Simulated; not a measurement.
Method: DFT PBE, scalar-relativistic, plane waves, PAW. All cells share a 420 eV cutoff and Γ-centred k meshes spaced at most about 0.3 Å⁻¹ (about 0.25 or finer for metals, 2π included). Spin is collinear.

All energies are static (0 K, no zero-point motion).

Question: Order these relaxed structures of MnGe by energy, lowest first, with the energy over the lowest of them.
A.
(parallel moments up to 3.0 μB, with smaller opposite ones on Ge)
Space group Fm-3m (No. 225). a = 5.061 Å, b = 5.061 Å, c = 5.061 Å, α = 90.00°, β = 90.00°, γ = 90.00°
```tsv
atom	site	symmetry	x	y	z
Mn	4b	m-3m	0.5000	0.0000	0.0000
Ge	4a	m-3m	0.0000	0.0000	0.0000
```

B.
(parallel moments up to 2.1 μB)
Space group P2_13 (No. 198). a = 4.758 Å, b = 4.758 Å, c = 4.758 Å, α = 90.00°, β = 90.00°, γ = 90.00°
```
atom  site  symmetry       x       y       z
  Mn    4a       .3. 0.6365  0.1365  0.3635
  Ge    4a       .3. 0.3430  0.8430  0.6570
```

C.
(parallel moments up to 2.0 μB)
Space group P4/mmm (No. 123). a = 2.776 Å, b = 2.776 Å, c = 3.477 Å, α = 90.00°, β = 90.00°, γ = 90.00°
```tsv
atom	site	symmetry	x	y	z
Mn	1d	4/mmm	0.5000	0.5000	0.5000
Ge	1a	4/mmm	0.0000	0.0000	0.0000
```

Answer: B (0 meV/atom), C (224 meV/atom), A (283 meV/atom). Forms: B FeSi (B20) type, P2_13; C CuAu (L1_0) type, P4/mmm; A rock salt type, Fm-3m. Counting Ge atoms around Mn (those within 1.25 times the shortest such distance or 1.15 times the sum of covalent radii): B has Mn 7; C has Mn 8; A has Mn 6. Origin: A and C, invented; B, reached from a Materials Project cell.

Another magnetic order may lie lower. Cells relaxed within their symmetry can be saddle points. Some candidate types were left out of the draw beforehand, so a known form may be missing.
